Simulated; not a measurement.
## A run on AlNi2 that went wrong

The input below was meant for crystalline AlNi2, with r2SCAN, plane waves and PAW.

```yaml
crystal:
  lattice:
    - [3.9740030242, 0.0, 0.0]
    - [-1.9870015121, 3.4415875737, 0.0]
    - [0.0, 0.0, 4.90425882]
  atoms:
    - { symbol: Al, position: [0.3333333333, 0.6666666667, 0.18987406] }
    - { symbol: Al, position: [0.6666666667, 0.3333333333, 0.81012594] }
    - { symbol: Ni, position: [0.3333333333, 0.6666666667, 0.68511004] }
    - { symbol: Ni, position: [0.6666666667, 0.3333333333, 0.31488996] }
    - { symbol: Ni, position: [0.0, 0.0, 0.5] }
    - { symbol: Ni, position: [0.0, 0.0, 0.0] }
basis:
  ecutwfc: 500
kpoints:
  mp_grid: { grid: [1, 1, 1] }
hamiltonian:
  xc: r2scan
scf:
  occupations: { method: gaussian, width: 0.1 }
output:
  forces: true
  stress: true
  eigenvalues: true
```

Command:

```bash
dft run input.yaml --threads 1 --pin off --max-ram 2560MiB --backend cpu --events-out ev --progress --plain --runs-dir out
```

Output, shortened (HF is the Harris–Foulkes energy, dr2 the density residual in eV):

```text
Pseudopotential: Al, paw, valence charge 3, recommended cutoff 500 eV (meta_gga)
Pseudopotential: Ni, paw, valence charge 18, recommended cutoff 500 eV (meta_gga)
Crystal: 6 atoms, lattice volume = 67.075 Å³
Basis set: ecut = 500 eV, 1727 PW (Γ), exchange–correlation on 120×120×144 points (64 copies of the dense FFT grid, shifted against one another)
Bands: 47, of which v1, the nominal top of the filled ones, is band 39 counted from 1 (38 counted from 0)
Symmetry: 12 space group operations
Space group: P-3m1 (ITA 164), of the structure as read, at distance tolerance 4.1e-5 Å
k-points: 1
PAW frozen core: Al, regenerated for the run's functional (the file was generated under x = pbe(κ = 0.804, μ = 0.2195), c = pbe(β = 0.0667))
PAW frozen core: Ni, regenerated for the run's functional (the file was generated under x = pbe(κ = 0.804, μ = 0.2195), c = pbe(β = 0.0667))
Initial density: superposition of atomic densities, corrected by the library's trained network
SCF iter   1: HF=-24461.916458 eV  Δρ=1.36e-1  dr2=7.92e0  dr2_τ=2.91e-1
SCF iter   2: HF=-24461.493799 eV  Δρ=8.90e-2  dr2=2.21e0  dr2_τ=5.55e-2
SCF iter   3: HF=-24461.019828 eV  Δρ=4.37e-2  dr2=8.31e-1  dr2_τ=4.55e-3
automatic band count: iteration 3 solves 46 bands in place of 47: the levels show a gap, and the empty bands left out lie too high to hold charge; the band table lists the bands solved (type scf.n_extra_bands for more)
SCF iter   4: HF=-24460.978279 eV  Δρ=4.63e-2  dr2=9.37e-1  dr2_τ=3.07e-3
   ...
SCF iter  12: HF=-24460.863209 eV  Δρ=8.88e-5  dr2=3.65e-6  dr2_τ=1.03e-8
SCF iter  13: HF=-24460.863208 eV  Δρ=2.10e-5  dr2=2.28e-7  dr2_τ=1.77e-9
SCF iter  14: F=-24460.863208 eV  HF=-24460.863208 eV  Δρ=1.02e-5  dr2=4.28e-8  dr2_τ=1.62e-10
SCF 1 converged in 14 iterations: F = -24460.863208 eV  dr2 = 4.28e-8
SCF converged after 14 iterations
Free energy (F): -24460.863208 eV
E sigma→0 (E₀):  -24460.863208 eV
Fermi energy:    18.419383 eV
--- Forces (eV/Å), atoms counted from 1 ---
  atom   1  Al    -0.00000000    -0.00000000    -0.11825830
  atom   2  Al     0.00000000     0.00000000     0.11825830
  atom   3  Ni    -0.00000000     0.00000000    -1.37370868
  atom   4  Ni     0.00000000    -0.00000000     1.37370868
  atom   5  Ni     0.00000000    -0.00000000     0.00000000
  atom   6  Ni    -0.00000000    -0.00000000     0.00000000
--- Stress (GPa, compression-positive) ---
      -18.181386       0.000000       0.000000
        0.000000     -18.181386      -0.000000
        0.000000      -0.000000      46.185108
  P = ⅓ Tr σ = 3.2741 GPa (32.741 kbar)
```

**Question.** Which fault does the input hold?
A. One k-point for a metal
B. No empty bands beside a smearing
C. An unconverged density accepted at the iteration limit
D. Starting moments far too small
E. A smearing that washes the moments out

**Answer.** A. One point can't sample a Fermi surface. The cure is a converged mesh.

Mended input, as a difference:

```diff
 kpoints:
-  mp_grid: { grid: [1, 1, 1] }
+  mp_grid: { grid: [12, 12, 8] }
```

Result of the mended run: a pressure of 0.65 GPa, no gap. The faulty run's energy lay 672 meV per atom higher.

The mended run took 70 s on 1 thread of Intel(R) Xeon(R) Platinum 8259CL CPU @ 2.50GHz (Skylake/Cascade Lake), with other jobs on the host, peak memory 0.79 GiB.